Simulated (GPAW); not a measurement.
# AlN (P6_3mc) in GPAW: settings compared

Aim: see how the results for AlN move with the level of theory and the settings. Levels: PBEsol+D3(BJ), PBE. Tasks: relaxation of cell and atoms, single point.

Everything below comes from runs of GPAW 26.7.0. Logs are shortened: lines on timing, memory, paths and dates and some standing lists are left out, and cuts for length are marked. The log counts tension as positive stress, the text compression.

## (1) Starting point

It takes space group P6_3mc (No. 186, hexagonal). Conventional cell: a = 3.113 Å, b = 3.113 Å, c = 4.981 Å, α = 90.00°, β = 90.00°, γ = 120.00°. Around Al (site symmetry 3m) lie 4 N at 1.89 Å. Around N (site symmetry 3m) lie 4 Al at 1.89 Å.

## (2) Relaxation of cell and atoms, PBEsol+D3(BJ), target pressure 5 GPa, at which the enthalpy is minimised

File run.py:

```python
from ase import Atoms
from ase.calculators.mixing import SumCalculator
from ase.filters import FrechetCellFilter
from ase.io import write
from ase.optimize import FIRE
from ase.units import GPa
from dftd3.ase import DFTD3
from gpaw import GPAW, PW, setup_paths

setup_paths.insert(0, '.')

atoms = Atoms(['Al', 'Al', 'N', 'N'],
              cell=[[3.113, 0.0, 0.0],
                    [-1.5565, 2.695937082, 0.0],
                    [0.0, 0.0, 4.981]],
              scaled_positions=[[0.6666666667, 0.3333333333, 0.5],
                                [0.3333333333, 0.6666666667, 0.0],
                                [0.6666666667, 0.3333333333, 0.88],
                                [0.3333333333, 0.6666666667, 0.38]],
              pbc=True)

calc = GPAW(mode=PW(800),
            xc='PBEsol',
            kpts={'size': (7, 7, 4), 'gamma': True},
            occupations={'name': 'fermi-dirac', 'width': 0.05},
            nbands=18,
            convergence={'density': 1e-05, 'energy': 1e-05},
            maxiter=150,
            txt='gpaw.txt')
atoms.calc = SumCalculator([calc, DFTD3(method='pbesol', damping='d3bj')])
opt = FIRE(FrechetCellFilter(atoms, scalar_pressure=5 * GPa), trajectory='relax.traj', logfile='-')
done = opt.run(fmax=0.02, steps=100)
calc.write('gs.gpw')
write('result.traj', atoms)
print('Converged:', done)
print('Cell:', atoms.cell.cellpar().round(4))
print('Volume:', round(atoms.get_volume(), 4))
print(atoms.get_scaled_positions().round(5))
```

Potentials or basis: PAW data sets generated in the run's folder for this functional, pw.

Run with:

```
gpaw-setup -f PBEsol Al N
OMP_NUM_THREADS=1 python run.py
```

gpaw.txt:

```text
__  _  _
 | _ |_)|_||  |
 |__||  | ||/\| - 26.7.0

Input parameters:
  mode=PW(ecut=800.0),
  convergence={'density': 1e-05, 'energy': 1e-05},
  kpts=MonkhorstPack(size=(7, 7, 4), gamma=True),
  maxiter=150,
  nbands=18,
  occupations=Occupations(name='fermi-dirac', width=0.05),
  xc=XC(name='PBEsol')

Diagonalizing LCAO Hamiltonian
Converting LCAO to pw mode

           N

           Al
        N

        Al

Atoms  # Å, Bohr magnetons
|   | symbol |         x |        y |        z |    initial magnetic moments |
|---|--------|-----------|----------|----------|-----------------------------|
| 0 |     Al |  1.556500 | 0.898646 | 2.490500 | ( 0.0000,  0.0000,  0.0000) |
| 1 |     Al | -0.000000 | 1.797291 | 0.000000 | ( 0.0000,  0.0000,  0.0000) |
| 2 |      N |  1.556500 | 0.898646 | 4.383280 | ( 0.0000,  0.0000,  0.0000) |
| 3 |      N | -0.000000 | 1.797291 | 1.892780 | ( 0.0000,  0.0000,  0.0000) |

Unit cell  # Å
| periodic |         x |        y |        z |  lengths |     angles |
|----------|-----------|----------|----------|----------|------------|
|      yes |  3.113000 | 0.000000 | 0.000000 | 3.113000 |  90.000000 |
|      yes | -1.556500 | 2.695937 | 0.000000 | 3.113000 |  90.000000 |
|      yes |  0.000000 | 0.000000 | 4.981000 | 4.981000 | 120.000000 |

Number of symmetries: 6
Symmetry operations  # r_c * U_cc + t_c -> r_c
|   | kind |            matrix            |
|---|------|------------------------------|
| 0 |  σ   |  1, 1, 0,  0,-1, 0,  0, 0, 1 |
| 1 |  E   |  1, 0, 0,  0, 1, 0,  0, 0, 1 |
| 2 |  C3  |  0, 1, 0, -1,-1, 0,  0, 0, 1 |
| 3 |  σ   |  0,-1, 0, -1, 0, 0,  0, 0, 1 |
| 4 |  σ   | -1, 0, 0,  1, 1, 0,  0, 0, 1 |
| 5 |  C3  | -1,-1, 0,  1, 0, 0,  0, 0, 1 |

BZ-sampling:
  Number of BZ points: 196
  Number of IBZ points: 28
[... 181 lines left out ...]
Gap: 4.157 eV
Transition (v -> c):
  (s=0, k=0, n=7, [0.00, 0.00, 0.00]) -> (s=0, k=0, n=8, [0.00, 0.00, 0.00])
No difference between direct/indirect transitions

Stress tensor  # eV/Ang^3
|         x |         y |         z |
|-----------|-----------|-----------|
| -0.003801 |  0.000000 |  0.000000 |
|  0.000000 | -0.003801 | -0.000000 |
|  0.000000 | -0.000000 | -0.013020 |

Forces  # eV/Ang
|        x |       y |        z |
|----------|---------|----------|
|  0.00000 | 0.00000 | -0.13382 |  # Al   0
| -0.00000 | 0.00000 | -0.13382 |  # Al   1
| -0.00000 | 0.00000 |  0.13412 |  # N    2
|  0.00000 | 0.00000 |  0.13385 |  # N    3

Interpolating wave functions to new cell

           N

           Al
        N

        Al

Atoms  # Å, Bohr magnetons
|   | symbol |         x |        y |         z |    initial magnetic moments |
|---|--------|-----------|----------|-----------|-----------------------------|
| 0 |     Al |  1.554499 | 0.897490 |  2.486547 | ( 0.0000,  0.0000,  0.0000) |
| 1 |     Al | -0.000000 | 1.794980 | -0.001340 | ( 0.0000,  0.0000,  0.0000) |
| 2 |      N |  1.554499 | 0.897490 |  4.380024 | ( 0.0000,  0.0000,  0.0000) |
| 3 |      N | -0.000000 | 1.794980 |  1.892135 | ( 0.0000,  0.0000,  0.0000) |
[... 674 lines left out ...]
Gap: 4.299 eV
Transition (v -> c):
  (s=0, k=0, n=7, [0.00, 0.00, 0.00]) -> (s=0, k=0, n=8, [0.00, 0.00, 0.00])
No difference between direct/indirect transitions

Stress tensor  # eV/Ang^3
|         x |         y |         z |
|-----------|-----------|-----------|
| -0.035821 | -0.000000 |  0.000000 |
| -0.000000 | -0.035821 | -0.000000 |
|  0.000000 | -0.000000 | -0.029195 |

Forces  # eV/Ang
|        x |       y |        z |
|----------|---------|----------|
|  0.00000 | 0.00000 |  0.03367 |  # Al   0
| -0.00000 | 0.00000 |  0.03367 |  # Al   1
| -0.00000 | 0.00000 | -0.03345 |  # N    2
|  0.00000 | 0.00000 | -0.03334 |  # N    3

Interpolating wave functions to new cell

           N

           Al
        N

        Al

Atoms  # Å, Bohr magnetons
|   | symbol |         x |        y |         z |    initial magnetic moments |
|---|--------|-----------|----------|-----------|-----------------------------|
| 0 |     Al |  1.539987 | 0.889112 |  2.458745 | ( 0.0000,  0.0000,  0.0000) |
| 1 |     Al | -0.000000 | 1.778224 | -0.007772 | ( 0.0000,  0.0000,  0.0000) |
| 2 |      N |  1.539987 | 0.889112 |  4.348863 | ( 0.0000,  0.0000,  0.0000) |
| 3 |      N | -0.000000 | 1.778224 |  1.882332 | ( 0.0000,  0.0000,  0.0000) |
[... 438 lines left out ...]
Gap: 4.484 eV
Transition (v -> c):
  (s=0, k=0, n=7, [0.00, 0.00, 0.00]) -> (s=0, k=0, n=8, [0.00, 0.00, 0.00])
No difference between direct/indirect transitions

Stress tensor  # eV/Ang^3
|         x |         y |         z |
|-----------|-----------|-----------|
| -0.069145 | -0.000000 |  0.000000 |
| -0.000000 | -0.069145 |  0.000000 |
|  0.000000 |  0.000000 | -0.058204 |

Forces  # eV/Ang
|        x |       y |        z |
|----------|---------|----------|
|  0.00000 | 0.00000 |  0.06058 |  # Al   0
| -0.00000 | 0.00000 |  0.06057 |  # Al   1
|  0.00000 | 0.00000 | -0.06039 |  # N    2
| -0.00000 | 0.00000 | -0.06022 |  # N    3

Interpolating wave functions to new cell

           N

           Al
        N

        Al

Atoms  # Å, Bohr magnetons
|   | symbol |         x |        y |         z |    initial magnetic moments |
|---|--------|-----------|----------|-----------|-----------------------------|
| 0 |     Al |  1.534921 | 0.886187 |  2.449232 | ( 0.0000,  0.0000,  0.0000) |
| 1 |     Al | -0.000000 | 1.772374 | -0.007401 | ( 0.0000,  0.0000,  0.0000) |
| 2 |      N |  1.534921 | 0.886187 |  4.331110 | ( 0.0000,  0.0000,  0.0000) |
| 3 |      N | -0.000000 | 1.772374 |  1.874465 | ( 0.0000,  0.0000,  0.0000) |
[... 671 lines left out ...]
Gap: 4.478 eV
Transition (v -> c):
  (s=0, k=0, n=7, [0.00, 0.00, 0.00]) -> (s=0, k=0, n=8, [0.00, 0.00, 0.00])
No difference between direct/indirect transitions

Stress tensor  # eV/Ang^3
|         x |         y |         z |
|-----------|-----------|-----------|
| -0.066332 | -0.000000 | -0.000000 |
| -0.000000 | -0.066332 |  0.000000 |
|  0.000000 |  0.000000 | -0.058496 |

Forces  # eV/Ang
|        x |       y |        z |
|----------|---------|----------|
| -0.00000 | 0.00000 |  0.03188 |  # Al   0
|  0.00000 | 0.00000 |  0.03188 |  # Al   1
| -0.00000 | 0.00000 | -0.03156 |  # N    2
|  0.00000 | 0.00000 | -0.03147 |  # N    3

Interpolating wave functions to new cell

           N

           Al
        N

        Al

Atoms  # Å, Bohr magnetons
|   | symbol |         x |        y |         z |    initial magnetic moments |
|---|--------|-----------|----------|-----------|-----------------------------|
| 0 |     Al |  1.536089 | 0.886861 |  2.450811 | ( 0.0000,  0.0000,  0.0000) |
| 1 |     Al | -0.000000 | 1.773722 | -0.006279 | ( 0.0000,  0.0000,  0.0000) |
| 2 |      N |  1.536089 | 0.886861 |  4.330797 | ( 0.0000,  0.0000,  0.0000) |
| 3 |      N | -0.000000 | 1.773722 |  1.873698 | ( 0.0000,  0.0000,  0.0000) |
[... 1144 lines left out ...]
Gap: 4.438 eV
Transition (v -> c):
  (s=0, k=0, n=7, [0.00, 0.00, 0.00]) -> (s=0, k=0, n=8, [0.00, 0.00, 0.00])
No difference between direct/indirect transitions

Stress tensor  # eV/Ang^3
|         x |         y |         z |
|-----------|-----------|-----------|
| -0.055867 | -0.000000 |  0.000000 |
| -0.000000 | -0.055867 | -0.000000 |
|  0.000000 | -0.000000 | -0.056418 |

Forces  # eV/Ang
|       x |        y |        z |
|---------|----------|----------|
| 0.00000 |  0.00000 | -0.03569 |  # Al   0
| 0.00000 | -0.00000 | -0.03568 |  # Al   1
| 0.00000 | -0.00000 |  0.03603 |  # N    2
| 0.00000 |  0.00000 |  0.03596 |  # N    3

Interpolating wave functions to new cell

           N

           Al
        N

        Al

Atoms  # Å, Bohr magnetons
|   | symbol |         x |        y |         z |    initial magnetic moments |
|---|--------|-----------|----------|-----------|-----------------------------|
| 0 |     Al |  1.539772 | 0.888988 |  2.454031 | ( 0.0000,  0.0000,  0.0000) |
| 1 |     Al | -0.000000 | 1.777976 | -0.005254 | ( 0.0000,  0.0000,  0.0000) |
| 2 |      N |  1.539772 | 0.888988 |  4.333675 | ( 0.0000,  0.0000,  0.0000) |
| 3 |      N | -0.000000 | 1.777976 |  1.874384 | ( 0.0000,  0.0000,  0.0000) |
[... 1616 lines left out ...]
Gap: 4.421 eV
Transition (v -> c):
  (s=0, k=0, n=7, [0.00, 0.00, 0.00]) -> (s=0, k=0, n=8, [0.00, 0.00, 0.00])
No difference between direct/indirect transitions

Stress tensor  # eV/Ang^3
|         x |         y |         z |
|-----------|-----------|-----------|
| -0.054245 | -0.000000 |  0.000000 |
| -0.000000 | -0.054245 |  0.000000 |
|  0.000000 | -0.000000 | -0.053905 |

Forces  # eV/Ang
|        x |       y |        z |
|----------|---------|----------|
| -0.00000 | 0.00000 | -0.01649 |  # Al   0
|  0.00000 | 0.00000 | -0.01649 |  # Al   1
|  0.00000 | 0.00000 |  0.01677 |  # N    2
|  0.00000 | 0.00000 |  0.01673 |  # N    3

# Writing to gs.gpw (mode='')
```

Wall time 5.2 min (1 thread of Arm Neoverse V1, shared host); peak memory 0.34 GiB.

Results:

```
Free energy                                            : -32.1361 eV
Relaxed volume                                         : 10.10 Å³/atom
Relaxed cell                                           : a = 3.079 Å, b = 3.079 Å, c = 4.919 Å, α = 90.00°, β = 90.00°, γ = 120.00°
Space group after relaxing (to 0.05 Å)                 : P6_3mc (No. 186)
Energy change on relaxing (the enthalpy is what falls) : +3.6 meV/atom
Ionic steps                                            : 21
Pressure after relaxing                                : 4.9 GPa
Largest force after relaxing                           : 0.017 eV/Å
Band gap on the k mesh                                 : 4.42 eV, direct
Dispersion energy per atom                             : -0.233 eV
```

Forces in eV/Å, atoms in the order of the input:
```
Al   0.000  0.000 -0.017
Al   0.000  0.000 -0.017
N    0.000  0.000  0.017
N    0.000  0.000  0.017
```

The path:
```csv
step,energy change (eV),largest force (eV/Å),pressure (GPa),volume (Å³)
1,0.0000,0.1345,-2.41,41.80
2,-0.0020,0.0973,-1.68,41.65
3,-0.0030,0.0347,-0.28,41.37
4,0.0003,0.0334,1.74,40.98
5,0.0108,0.0773,4.19,40.53
6,0.0272,0.0604,6.69,40.09
7,0.0268,0.0553,6.64,40.10
8,0.0260,0.0454,6.54,40.11
9,0.0249,0.0317,6.41,40.14
10,0.0235,0.0153,6.23,40.17
11,0.0219,0.0023,6.02,40.20
12,0.0202,0.0182,5.78,40.24
13,0.0185,0.0301,5.52,40.29
14,0.0165,0.0363,5.22,40.34
15,0.0144,0.0338,4.91,40.40
16,0.0144,0.0330,4.91,40.40
17,0.0144,0.0312,4.91,40.40
18,0.0144,0.0287,4.91,40.40
19,0.0144,0.0254,4.91,40.39
20,0.0144,0.0214,4.92,40.39
21,0.0145,0.0170,4.92,40.39
```

Final structure:
```
CELL_PARAMETERS angstrom
3.07943 0.00000 0.00000
-1.53971 2.66686 0.00000
0.00000 0.00000 4.91853
ATOMIC_POSITIONS crystal
Al 0.66667 0.33333 0.49881
Al 0.33333 0.66667 0.99881
N 0.66667 0.33333 0.88120
N 0.33333 0.66667 0.38120
```

Levels at points of the mesh, in eV from the valence-band top:
```
           k point  band 5  band 6  band 7  band 8  band 9  band 10  band 11  band 12
(0.00, 0.00, 0.00)   -0.92   -0.25   -0.25    0.00    4.42     6.82    10.79    11.23
(0.00, 0.00, 0.50)   -0.60   -0.60   -0.60   -0.60    6.66     6.66    10.48    10.48
```

Caveat: the real-space grid changes only in steps as the cell moves. PBEsol gaps usually lie below the measured ones, often by a third to a half.

## (3) Single point, PBE

File run.py:

```python
from ase.dft.bandgap import bandgap
from ase.io import read, write
from ase.units import GPa
from gpaw import GPAW, PW

atoms = read('AlN.cif')

calc = GPAW(mode=PW(1200),
            xc='PBE',
            kpts={'size': (7, 7, 4), 'gamma': True},
            occupations={'name': 'fermi-dirac', 'width': 0.05},
            nbands=18,
            convergence={'density': 1e-05, 'energy': 1e-05},
            maxiter=80,
            txt='gpaw.txt')
atoms.calc = calc
energy = atoms.get_potential_energy()
forces = atoms.get_forces()
stress = atoms.get_stress()
calc.write('gs.gpw')
write('result.traj', atoms)
print(f'Energy: {energy:.6f} eV')
print('Forces (eV/A):')
print(forces.round(4))
print('Stress (GPa):', (stress / GPa).round(3))
print('Fermi level:', round(calc.get_fermi_level(), 4), 'eV')
print(f'Gap: {bandgap(calc)[0]:.4f} eV, direct: {bandgap(calc, direct=True)[0]:.4f} eV')
```

File AlN.cif:

```cif
data_AlN
_cell_length_a 3.11300000
_cell_length_b 3.11300000
_cell_length_c 4.98100000
_cell_angle_alpha 90.00000000
_cell_angle_beta 90.00000000
_cell_angle_gamma 120.00000000
_space_group_name_H-M_alt 'P6_3mc'
_space_group_name_Hall 'P 6c -2c'
_space_group_IT_number 186
loop_
_space_group_symop_operation_xyz
'x,y,z'
'x-y,x,z+1/2'
'-y,x-y,z'
'-x,-y,z+1/2'
'-x+y,-x,z'
'y,-x+y,z+1/2'
'y,x,z+1/2'
'x,x-y,z'
'x-y,-y,z+1/2'
'-y,-x,z'
'-x,-x+y,z+1/2'
'-x+y,y,z'
loop_
_atom_site_label
_atom_site_type_symbol
_atom_site_symmetry_multiplicity
_atom_site_Wyckoff_symbol
_atom_site_fract_x
_atom_site_fract_y
_atom_site_fract_z
_atom_site_occupancy
Al1 Al 2 b 0.6666666667 0.3333333333 0.5000000000 1
N1 N 2 b 0.6666666667 0.3333333333 0.8800000000 1
```

Potentials or basis: GPAW PAW data sets (gpaw-data 1.2.1), pw.

Run with:

```
OMP_NUM_THREADS=1 python run.py
```

Run time: 31 s. Hardware: 1 thread of Arm Neoverse V1, shared host; peak memory 0.22 GiB.

Results (log left out):

```yaml
Free_energy: -29.7289 eV
Pressure: 5.2 GPa
Largest_force: 0.133 eV/Å
Band_gap_on_the_k_mesh: 4.23 eV, direct
```

Forces in eV/Å, atoms in the order of the input:
```
Al   0.000  0.000 -0.133
Al   0.000  0.000 -0.133
N    0.000  0.000  0.133
N    0.000  0.000  0.133
```

Stress tensor (GPa, compression positive):
```
4.71 0.00 0.00
0.00 4.71 0.00
0.00 0.00 6.29
```

Levels at points of the mesh, in eV from the valence-band top:
```tsv
k point	band 5	band 6	band 7	band 8	band 9	band 10	band 11	band 12
(0.00, 0.00, 0.00)	-0.83	-0.18	-0.18	0.00	4.23	6.67	10.62	11.16
(0.00, 0.00, 0.50)	-0.52	-0.52	-0.52	-0.52	6.48	6.48	10.35	10.35
```
